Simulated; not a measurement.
**CdO (database structure): how the settings move a single-point run**

Question: which choices in the input matter for CdO (database structure)?

Program: an electronic-structure code. Level of theory: reference: DFT PBE, plane waves, PAW, scalar-relativistic, no spin polarisation. These are calculated values, not measurements.

**Experimental background.**

**Q: What are the lattice constant and the bond length?**
A: An X-ray value quoted from earlier work gives $a = 4.695$ Å for the bulk [8]. Films grown by molecular-beam epitaxy (MBE) give $4.6845$ Å on m-plane sapphire, from the 220 reflection, and $4.6915$ Å on c-plane sapphire, from the 111 reflection [3]. Residual strain may explain why these are smaller. In powder at room temperature, Cd K-edge EXAFS finds Cd–O at $2.347 \pm 0.007$ Å and Cd–Cd at $3.329 \pm 0.006$ Å [1]. The first distance matches half the bulk cubic edge.

**Q: How large is the band gap?**
A: Photoemission on an epitaxial (100) film places the valence-band maximum, which lies away from $\Gamma$, $0.90 \pm 0.05$ eV below the minimum of the surface electron gas; the source takes this as the indirect gap [2]. The upper level is thus a surface subband, not the bulk band edge. Tauc plots of room-temperature transmission through MBE films on sapphire were read as indirect gaps of $2$ eV (c-plane) and $2.07$ eV (m-plane) [3]. These are unusually high against the accepted value of roughly $1$ eV, perhaps because weak indirect absorption is hard to isolate in a thin film. The photoemission value is the better guide, since it does not rest on extrapolating that absorption. The direct optical gap from the same transmission study is $2.42$ eV [3]; filling of the conduction band may have widened it.

**Q: What is known of the conduction-band mass?**
A: Angle-resolved photoemission on an MBE film on MgO(001) gives a band-edge mass of about $0.14\,m_0$ for the first subband of the surface accumulation layer [7]. The non-parabolic $k\cdot p$ fit uses a direct gap derived with a model potential, and the source notes that optical measurements give a slightly smaller mass for bulk electrons [7].

**Q: Where do the core levels lie?**
A: For the same type of film, the bulk components lie at $404.26 \pm 0.01$ eV (Cd $3d_{5/2}$) and $528.95 \pm 0.01$ eV (O $1s$) against the Fermi level [7]. The CdO components of an unetched sol-gel film lie at $404.3$ and $528.9$ eV, with C $1s$ set at $284.6$ eV [5]. A sputtered film gives about $404.56$ eV for Cd $3d_{5/2}$ [6]. Energy referencing may account for part of this spread. The Cd $3d$ splitting, free of that choice, is $6.75$ eV [5] or $6.80$ eV [6].

**Q: How does pressure shift the gap of a CdO/MgO superlattice?**
A: For a short-period superlattice on r-plane sapphire, a linear fit to room-temperature absorption gives a direct gap of $2.761 \pm 0.002$ eV at zero pressure, rising by $26 \pm 2$ meV/GPa [4]. These values describe the superlattice and should not be used for bulk CdO.

Sources

[1] "Local structural studies of the cubic Cd1–xCaxO system through Cd K-edge extended X-ray absorption spectroscopic studies" (2012, doi:10.1107/S0909049512018419)
[2] "On the Origin of the Two-Dimensional Electron Gas at the CdO (100) Surface" (2018, arXiv:1809.08057)
[3] "MBE grown preferentially oriented CdMgO alloy on m- and c-plane sapphire substrates" (2023, arXiv:2302.07030)
[4] "Pressure-dependent bandgap study of MBE grown {CdO/MgO} short period SLs using diamond anvil cell" (2024, arXiv:2402.08354)
[5] "High temperature mediated rocksalt to wurtzite phase transformation in cadmium oxide nano-sheets and their theoretical evidence" (2019, arXiv:1904.10735)
[6] "Fabrication of Nanosized Island-Like CdO Crystallites-Decorated TiO2 Rod Nanocomposites via a Combinational Methodology and Their Low-Concentration NO2 Gas-Sensing Behavior" (2017, doi:10.3390/ma10070778)
[7] "Three-dimensional band structure and surface electron accumulation of rs-CdxZn1−xO studied by angle-resolved photoemission spectroscopy" (2019, doi:10.1038/s41598-019-44423-9)
[8] "The Band-Gap Studies of Short-Period CdO/MgO Superlattices" (2021, doi:10.1186/s11671-021-03517-y)

This is context; the session makes no direct comparison.

### Step 1. Starting point

The structure is cubic, space group Fm-3m (No. 225). Conventional cell: a = 4.718 Å, b = 4.718 Å, c = 4.718 Å, α = 90.00°, β = 90.00°, γ = 90.00°. Around Cd (site symmetry m-3m) lie 6 O at 2.36 Å. Around O (site symmetry m-3m) lie 6 Cd at 2.36 Å.

Coordinates:

```
Cd O
1.0
     0.00000    2.35912    2.35912
     2.35912    0.00000    2.35912
     2.35912    2.35912    0.00000
Cd O
1 1
Direct
  0.00000 0.00000 0.00000
  0.50000 0.50000 0.50000
```

### Step 2. Reference

The input, input.yaml:

```yaml
crystal:
  lattice:
    - [0.0, 2.35911846, 2.35911846]
    - [2.35911846, 0.0, 2.35911846]
    - [2.35911846, 2.35911846, 0.0]
  atoms:
    - { symbol: Cd, position: [0.0, 0.0, 0.0] }
    - { symbol: O, position: [0.5, 0.5, 0.5] }
  symmetry: { tolerance: 0.0003 }
kpoints:
  mp_grid: { grid: [7, 7, 7], shift: [0, 0, 0] }
magnetization:
  spin_polarized: false
scf:
  occupations: { method: fermi_dirac }
hamiltonian:
  pseudopotentials: { kind: paw }
  xc: pbe
basis:
  ecutwfc: 420
output:
  forces: true
  stress: true
  eigenvalues: true
  write_density: true
  write_potential: true
  elf: true
  volumetric_format: npy
```

Run with:

```
$ dft run input.yaml --threads 1 --pin off --max-ram 2560MiB --backend cpu --events-out ev --progress --plain --runs-dir out
```

Output, cut to the lines that bear on the results:

```text
Warning: RAYON_NUM_THREADS=1 ignored (pool sized by the plan → 1); use --threads N
[...]
Pseudopotentials: kind: paw
Pseudopotential: Cd, paw, valence charge 20, recommended cutoff 420 eV (normal), Cd.paw
Pseudopotential: O, paw, valence charge 6, recommended cutoff 420 eV (normal), O.paw
Functional definition: PBE
[...]
Crystal: 2 atoms, lattice volume = 26.259 Å³
Basis set: ecut = 420 eV, 531 PW (Γ), exchange–correlation on 48×48×48 points (8 copies of the dense FFT grid, shifted against one another)
Bands: 17, of which v1, the nominal top of the filled ones, is band 13 counted from 1 (12 counted from 0)
Symmetry: 48 space group operations
Space group: Fm-3m (ITA 225), of the structure as read, at distance tolerance 8.9e-4 Å
k-points: 20 of 343
[...]
SCF iter   1: F=—  HF=-8821.432329 eV  |F-HF|=—  |Δ(HF+E_count)|=         —  Δρ=9.57e-4  dr2=1.19e-4  ethr=1.77e-3  ⟨swp⟩=4.8  Hψ=1475  notcnv=0
[...]
SCF iter   6: F=-8821.432785 eV  HF=-8821.432785 eV  |F-HF|=1.42e-10  |Δ(HF+E_count)|=   1.15e-9  Δρ=7.98e-7  dr2=1.61e-10  ethr=7.21e-12  ⟨swp⟩=4.0  Hψ=1614  notcnv=0
[...]
SCF converged after 6 iterations
Free energy (F): -8821.432785 eV
[...]
E sigma→0 (E₀):  -8821.431260 eV
Entropy (-TS):   -0.003050 eV (-1.525 meV/atom)
Fermi energy:    12.764430 eV
[...]
--- Forces (eV/Å), atoms counted from 1 ---
  atom   1  Cd    -0.00000000     0.00000000    -0.00000000
  atom   2  O      0.00000000    -0.00000000    -0.00000000
[...]
--- Stress (GPa, compression-positive) ---
        4.278704      -0.000000       0.000000
       -0.000000       4.278704      -0.000000
        0.000000      -0.000000       4.278704
  P = ⅓ Tr σ = 4.2787 GPa (42.787 kbar)
--- Band table (eV; the first three rows and the last of 20) ---
  k-point 0: bands = ["-87.9488", "-49.0389", "-49.0389", "-49.0389", "-4.8201", "5.7717", "5.7717", "5.7717", "6.0681", "6.0681", "11.1343", "11.1343", "11.1343", "12.0180", "26.9618", "29.4047", "29.4047"]
[...]
```

Run time: 0.93 s. Hardware: 1 thread of Arm Neoverse V1, shared host; peak memory 0.26 GiB.

### Step 3. Variant: eigensolver.kind davidson, basis.precision f64

input.yaml, as its differences from that of step 2:

```diff
@@ -15,2 +15,3 @@
   occupations: { method: fermi_dirac }
+  eigensolver: { kind: davidson }
 hamiltonian:
@@ -20,2 +21,3 @@
   ecutwfc: 420
+  precision: f64
 output:
```

Run with:

```
$ dft run input.yaml --threads 1 --pin off --max-ram 2560MiB --backend cpu --events-out ev --progress --plain --runs-dir out
```

Output, cut to the lines that bear on the results:

```text
Warning: RAYON_NUM_THREADS=1 ignored (pool sized by the plan → 1); use --threads N
[...]
[... 4 set-up lines as earlier in the session ...]
[...]
Crystal: 2 atoms, lattice volume = 26.259 Å³
Basis set: ecut = 420 eV, 531 PW (Γ), exchange–correlation on 48×48×48 points (8 copies of the dense FFT grid, shifted against one another)
Bands: 17, of which v1, the nominal top of the filled ones, is band 13 counted from 1 (12 counted from 0)
[... 2 set-up lines as earlier in the session ...]
k-points: 20 of 343
[...]
SCF iter   1: F=—  HF=-8821.432591 eV  |F-HF|=—  |Δ(HF+E_count)|=         —  Δρ=9.35e-4  dr2=1.19e-4  ethr=1.77e-3  ⟨swp⟩=7.5  Hψ=1456  notcnv=0
[...]
SCF iter   6: F=-8821.432785 eV  HF=-8821.432785 eV  |F-HF|=6.49e-10  |Δ(HF+E_count)|=   6.23e-8  Δρ=1.33e-6  dr2=9.98e-11  ethr=3.82e-11  ⟨swp⟩=3.0  Hψ=758  notcnv=0
[...]
SCF converged after 6 iterations
Free energy (F): -8821.432785 eV
[...]
E sigma→0 (E₀):  -8821.431260 eV
Entropy (-TS):   -0.003050 eV (-1.525 meV/atom)
Fermi energy:    12.764421 eV
[...]
--- Forces (eV/Å), atoms counted from 1 ---
  atom   1  Cd    -0.00000000     0.00000000     0.00000000
  atom   2  O      0.00000000    -0.00000000    -0.00000000
[...]
--- Stress (GPa, compression-positive) ---
        4.278633      -0.000000       0.000000
        0.000000       4.278633       0.000000
        0.000000       0.000000       4.278633
  P = ⅓ Tr σ = 4.2786 GPa (42.786 kbar)
--- Band table (eV; the first three rows and the last of 20) ---
  k-point 0: bands = ["-87.9488", "-49.0389", "-49.0389", "-49.0389", "-4.8201", "5.7717", "5.7717", "5.7717", "6.0681", "6.0681", "11.1343", "11.1343", "11.1343", "12.0180", "26.9618", "29.4047", "29.4047"]
[...]
```

Wall time 1.1 s (1 thread of Arm Neoverse V1, shared host); peak memory 0.26 GiB.

Energy and cycle count are those of the reference, so the change (solver and arithmetic precision) left the result and the number of cycles as they were.

### Step 4. Changing settings: occupations.method tetrahedron_uncorrected, xc r2scan

input.yaml, as its differences from that of step 2:

```diff
@@ -14,6 +14,6 @@
 scf:
-  occupations: { method: fermi_dirac }
+  occupations: { method: tetrahedron_uncorrected }
 hamiltonian:
   pseudopotentials: { kind: paw }
-  xc: pbe
+  xc: r2scan
 basis:
@@ -24,5 +24 @@
   eigenvalues: true
-  write_density: true
-  write_potential: true
-  elf: true
-  volumetric_format: npy
```

Run with:

```
$ dft run input.yaml --threads 1 --pin off --max-ram 2560MiB --backend cpu --events-out ev --progress --plain --runs-dir out
```

Output, cut to the lines that bear on the results:

```text
Warning: basis.ecutwfc = 420 eV is below the records' recommended 500 eV, and the density's cutoff is lower with it unless basis.ecutrho_ratio is high enough to keep the records' density cutoff: compare with a run at a higher cutoff
Warning: RAYON_NUM_THREADS=1 ignored (pool sized by the plan → 1); use --threads N
[...]
[... 1 set-up line as earlier in the session ...]
Pseudopotential: Cd, paw, valence charge 20, recommended cutoff 500 eV (meta_gga), Cd.paw
Pseudopotential: O, paw, valence charge 6, recommended cutoff 500 eV (meta_gga), O.paw
Functional definition: r2SCAN
[...]
Crystal: 2 atoms, lattice volume = 26.259 Å³
Basis set: ecut = 420 eV, 531 PW (Γ), exchange–correlation on 96×96×96 points (64 copies of the dense FFT grid, shifted against one another)
Bands: 17, of which v1, the nominal top of the filled ones, is band 13 counted from 1 (12 counted from 0)
[... 2 set-up lines as earlier in the session ...]
k-points: 20 of 343
[...]
SCF iter   1: F=—  HF=-8836.647972 eV  |F-HF|=—  |Δ(HF+E_count)|=         —  Δρ=1.16e-2  dr2=3.39e-2  dr2_τ=5.66e-2  ethr=1.77e-3  ⟨swp⟩=4.9  Hψ=1548  notcnv=0
[...]
SCF iter   8: F=-8836.665145 eV  HF=-8836.665145 eV  |F-HF|=8.15e-10  |Δ(HF+E_count)|=   1.73e-8  Δρ=2.06e-6  dr2=1.15e-9  dr2_τ=3.42e-11  ethr=3.85e-10  ⟨swp⟩=3.9  Hψ=974  notcnv=0
[...]
SCF converged after 8 iterations
Free energy (F): -8836.665145 eV
[...]
E sigma→0 (E₀):  -8836.665145 eV
Fermi energy:    12.059810 eV
[...]
--- Forces (eV/Å), atoms counted from 1 ---
  atom   1  Cd    -0.00000000    -0.00000000    -0.00000000
  atom   2  O      0.00000000    -0.00000000     0.00000000
[...]
--- Stress (GPa, compression-positive) ---
       -1.171855      -0.000000      -0.000000
        0.000000      -1.171855      -0.000000
       -0.000000      -0.000000      -1.171855
  P = ⅓ Tr σ = -1.1719 GPa (-11.719 kbar)
--- Band table (eV; the first three rows and the last of 20) ---
  k-point 0: bands = ["-91.0001", "-51.1888", "-51.1888", "-51.1888", "-6.0747", "5.2347", "5.2347", "5.2347", "5.5483", "5.5483", "10.7940", "10.7940", "10.7940", "12.2000", "27.3092", "29.8539", "29.8539"]
[...]
```

It took 1.7 s on 1 thread of Arm Neoverse V1, shared host; peak memory 0.32 GiB.

After a change of functional the difference of the totals has no physical meaning; the pressure goes from 4.3 to -1.2 GPa and the mesh shows a spacing of 0.14 eV at the Fermi level, which on a coarse mesh need not be a gap. The smearing changed too. The cutoff is under what these potentials recommend, as the log warns, so basis error is mixed in.

### Step 5. Changed: lower_state_search light

input.yaml, as its differences from that of step 2:

```diff
@@ -15,2 +15,3 @@
   occupations: { method: fermi_dirac }
+  lower_state_search: light
 hamiltonian:
@@ -24,5 +25 @@
   eigenvalues: true
-  write_density: true
-  write_potential: true
-  elf: true
-  volumetric_format: npy
```

Run with:

```
$ dft run input.yaml --threads 1 --pin off --max-ram 2560MiB --backend cpu --events-out ev --progress --plain --runs-dir out
```

Output, cut to the lines that bear on the results:

```text
Warning: RAYON_NUM_THREADS=1 ignored (pool sized by the plan → 1); use --threads N
[...]
[... 4 set-up lines as earlier in the session ...]
[...]
Crystal: 2 atoms, lattice volume = 26.259 Å³
Basis set: ecut = 420 eV, 531 PW (Γ), exchange–correlation on 48×48×48 points (8 copies of the dense FFT grid, shifted against one another)
Bands: 17, of which v1, the nominal top of the filled ones, is band 13 counted from 1 (12 counted from 0)
[... 2 set-up lines as earlier in the session ...]
k-points: 20 of 343
[...]
SCF iter   1: F=—  HF=-8821.432329 eV  |F-HF|=—  |Δ(HF+E_count)|=         —  Δρ=9.57e-4  dr2=1.19e-4  ethr=1.77e-3  ⟨swp⟩=4.8  Hψ=1475  notcnv=0
[...]
SCF iter   6: F=-8821.432785 eV  HF=-8821.432785 eV  |F-HF|=1.38e-10  |Δ(HF+E_count)|=   1.15e-9  Δρ=7.99e-7  dr2=1.61e-10  ethr=7.21e-12  ⟨swp⟩=1.1  Hψ=922  notcnv=0
[...]
SCF converged after 6 iterations
Free energy (F): -8821.432785 eV
[...]
E sigma→0 (E₀):  -8821.431260 eV
Entropy (-TS):   -0.003050 eV (-1.525 meV/atom)
Fermi energy:    12.764430 eV
[...]
--- Forces (eV/Å), atoms counted from 1 ---
  atom   1  Cd    -0.00000000     0.00000000    -0.00000000
  atom   2  O      0.00000000    -0.00000000     0.00000000
[...]
--- Stress (GPa, compression-positive) ---
        4.278696       0.000000       0.000000
       -0.000000       4.278696       0.000000
       -0.000000       0.000000       4.278696
  P = ⅓ Tr σ = 4.2787 GPa (42.787 kbar)
--- Band table (eV; the first three rows and the last of 20) ---
  k-point 0: bands = ["-87.9488", "-49.0389", "-49.0389", "-49.0389", "-4.8201", "5.7717", "5.7717", "5.7717", "6.0681", "6.0681", "11.1343", "11.1343", "11.1343", "12.0180", "26.9618", "29.4047", "29.4047"]
[...]
```

Wall time 0.72 s (1 thread of Arm Neoverse V1, shared host); peak memory 0.26 GiB.

The changed input (search for lower states) leaves the energy the same to the digits printed.

### Step 6. Changed: mp_grid.grid [9, 9, 9], accuracy low

input.yaml, as its differences from that of step 2:

```diff
@@ -10,3 +10,3 @@
 kpoints:
-  mp_grid: { grid: [7, 7, 7], shift: [0, 0, 0] }
+  mp_grid: { grid: [9, 9, 9], shift: [0, 0, 0] }
 magnetization:
@@ -28 +28,2 @@
   volumetric_format: npy
+accuracy: low
```

Run with:

```
$ dft run input.yaml --threads 1 --pin off --max-ram 2560MiB --backend cpu --events-out ev --progress --plain --runs-dir out
```

Output, cut to the lines that bear on the results:

```text
Warning: RAYON_NUM_THREADS=1 ignored (pool sized by the plan → 1); use --threads N
[...]
[... 4 set-up lines as earlier in the session ...]
[...]
Crystal: 2 atoms, lattice volume = 26.259 Å³
Basis set: ecut = 420 eV, 531 PW (Γ), exchange–correlation on 48×48×48 points (8 copies of the dense FFT grid, shifted against one another)
Bands: 17, of which v1, the nominal top of the filled ones, is band 13 counted from 1 (12 counted from 0)
[... 2 set-up lines as earlier in the session ...]
k-points: 35 of 729
[...]
SCF iter   1: F=—  HF=-8821.431065 eV  |F-HF|=—  |Δ(HF+E_count)|=         —  Δρ=1.01e-3  dr2=1.39e-4  ethr=1.77e-3  ⟨swp⟩=4.7  Hψ=2579  notcnv=0
[...]
SCF iter   6: F=-8821.431495 eV  HF=-8821.431495 eV  |F-HF|=8.37e-11  |Δ(HF+E_count)|=   1.48e-9  Δρ=6.25e-7  dr2=1.01e-10  ethr=4.48e-12  ⟨swp⟩=4.0  Hψ=2819  notcnv=0
[...]
SCF converged after 6 iterations
Free energy (F): -8821.431495 eV
[...]
E sigma→0 (E₀):  -8821.430467 eV
Entropy (-TS):   -0.002057 eV (-1.028 meV/atom)
Fermi energy:    12.811920 eV
[...]
--- Forces (eV/Å), atoms counted from 1 ---
  atom   1  Cd    -0.00000000    -0.00000000    -0.00000000
  atom   2  O      0.00000000    -0.00000000     0.00000000
[...]
--- Stress (GPa, compression-positive) ---
        4.258056      -0.000000      -0.000000
        0.000000       4.258056      -0.000000
        0.000000      -0.000000       4.258056
  P = ⅓ Tr σ = 4.2581 GPa (42.581 kbar)
--- Band table (eV; the first three rows and the last of 35) ---
  k-point 0: bands = ["-87.9478", "-49.0379", "-49.0379", "-49.0379", "-4.8183", "5.7723", "5.7723", "5.7723", "6.0688", "6.0688", "11.1362", "11.1362", "11.1362", "12.0187", "26.9623", "29.4051", "29.4051"]
[...]
```

It took 1.3 s on 1 thread of Arm Neoverse V1, shared host; peak memory 0.27 GiB.

Changing the k-point mesh and accuracy level moves the energy by +0.6 meV/atom.

### Step 7. Comparison

```csv
run,ending,energy change,pressure (GPa),gap (eV),force (eV/Å),cycles,time
reference,converged,0,4.3,0.00,0.00,6,0.93 s
"1: eigensolver.kind davidson, basis.precision f64",converged,0.0 meV/atom,4.3,0.00,0.00,6,1.1 s
"2: occupations.method tetrahedron_uncorrected, xc r2scan",converged,not comparable,-1.2,0.14,0.00,8,1.7 s
3: lower_state_search light,converged,0.0 meV/atom,4.3,0.00,0.00,6,0.72 s
"4: mp_grid.grid [9, 9, 9], accuracy low",converged,+0.6 meV/atom,4.3,0.00,0.00,6,1.3 s
```

Times don't compare one to one where runs were asked for different outputs or read a saved state (see the inputs); cycles may leave out searches for a lower state.

Residual by cycle in the longest SCF loop of each run; runs are numbered as in the table. The quantity is the density residual dr2, in eV.

```csv
cycle,reference,run 1,run 2,run 3,run 4
1,1.2e-4,1.2e-4,0.0339,1.2e-4,1.4e-4
2,6.1e-6,9.4e-6,0.00654,6.1e-6,7.0e-6
3,1.5e-6,2.0e-6,0.00161,1.5e-6,1.6e-6
4,2.9e-8,3.0e-7,3.0e-4,2.9e-8,2.8e-8
5,1.9e-9,9.9e-9,1.3e-5,1.9e-9,1.2e-9
6,1.6e-10,1.0e-10,1.3e-6,1.6e-10,1.0e-10
7,-,-,1.0e-7,-,-
8,-,-,1.1e-9,-,-
```

What this shows: Of the converged runs whose energies compare with the reference's, «mp_grid.grid [9, 9, 9], accuracy low» moves the energy most (+0.6 meV/atom). Semilocal functionals close small gaps, so the missing gap need not be the real solid's. Run 2 ran under the cutoff that the potentials recommend, as the log warns, so basis error is mixed into its values.

The reference has limits of its own: its mesh is coarse for a cell with so small a gap or none.
